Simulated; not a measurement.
**WO$_{3}$: where the heat goes in a short trajectory**

These are results of an electronic-structure code, DFT PBEsol, scalar-relativistic, plane waves, PAW, not measurements. Cutoff 420 eV, shifted (0.5, 0.5, 0.5 steps) 2×2×2 k-points, Fermi–Dirac smearing of 0.069 eV. The mesh is coarse. Spin–orbit coupling is left out, which can shift energies with elements as heavy as these. No spin polarisation.

16 atoms start on the lattice sites below (V = 225.0 Å³, 1.02 times the source cell's; static pressure -5.83 GPa, largest force component 0.00 eV/Å) with velocities drawn for 800 K; Langevin thermostat aiming at the same temperature, fixed cell, 93 steps of 1 fs.

```
W O
1.0
    -3.83141    3.83141    3.83141
     3.83141   -3.83141    3.83141
     3.83141    3.83141   -3.83141
W O
4 12
Cartesian
  0.0000 0.0000 0.0000
  0.0000 0.0000 3.8314
  0.0000 3.8314 0.0000
  3.8314 0.0000 0.0000
  0.0000 0.0000 1.9157
  0.0000 0.0000 5.7471
  0.0000 3.8314 1.9157
  3.8314 0.0000 1.9157
  0.0000 1.9157 0.0000
  0.0000 1.9157 3.8314
  0.0000 5.7471 0.0000
  3.8314 1.9157 0.0000
  1.9157 0.0000 0.0000
  1.9157 0.0000 3.8314
  1.9157 3.8314 0.0000
  5.7471 0.0000 0.0000
```

```csv
t (fs),T (K),kinetic energy (meV/atom),potential energy over the first frame (meV/atom),P with the kinetic part (GPa)
0.0,750,96.9,0.0,-5.09
6.0,727,94.0,5.8,-4.85
12.0,577,74.6,13.6,-4.23
18.0,664,85.9,27.4,-2.76
24.0,513,66.3,44.2,-0.90
30.0,723,93.5,46.3,1.29
36.0,806,104.2,37.3,2.14
42.0,875,113.1,33.2,1.21
48.0,823,106.3,33.7,-1.31
54.0,843,109.0,45.8,-3.85
60.0,645,83.3,52.5,-5.46
66.0,624,80.6,55.8,-4.19
72.0,755,97.6,43.0,0.70
78.0,1148,148.4,45.5,4.53
84.0,1270,164.1,35.7,2.62
90.0,1063,137.4,27.3,-2.81
```

T counts 3N degrees of freedom. Means over every step of the second half, not only the rows shown: T = 883 K, kinetic energy 114.1 meV/atom, potential energy 43.0 meV/atom, P = -1.28 GPa.

**Question.** Does the potential energy follow equipartition for harmonic vibrations?

**Answer.** In a harmonic crystal each vibration holds as much potential as kinetic energy on average; T is counted on all 3N degrees of freedom here, and the thermostat also drives the centre of mass, which has no potential energy, so the share is (N − 1)/N of the kinetic energy, 107.0 meV/atom. The run has 43.0, a ratio of 0.40. The deficit can mean that slow modes haven't yet taken up their share, that the thermostat is still feeding kinetic energy, or that the atoms found a lower arrangement than the start. So short a run gives a rough mean.

**Question.** Split the rise of pressure into the kinetic part and the rest. Can a thermal Grüneisen parameter be estimated?

**Answer.** The program counts the kinetic part as N k_B T/V = 0.87 GPa. The pressure lies 4.55 GPa over the static one in all, so the forces add 3.69 GPa. The potential energy lies far under its harmonic share, so slow or unstable modes may dominate and no γ is drawn.

Wall times with 16 atoms in the input: PBEsol single point, 1.1 s; PBEsol dynamics run, 71 s. They ran on 4 threads (processor not recorded). Launch command: `dft run input.yaml --threads 4 --pin off --max-ram 5120MiB --backend cpu --events-out ev --progress --plain --runs-dir out`. This isn't a like-for-like benchmark. The program was a development build.
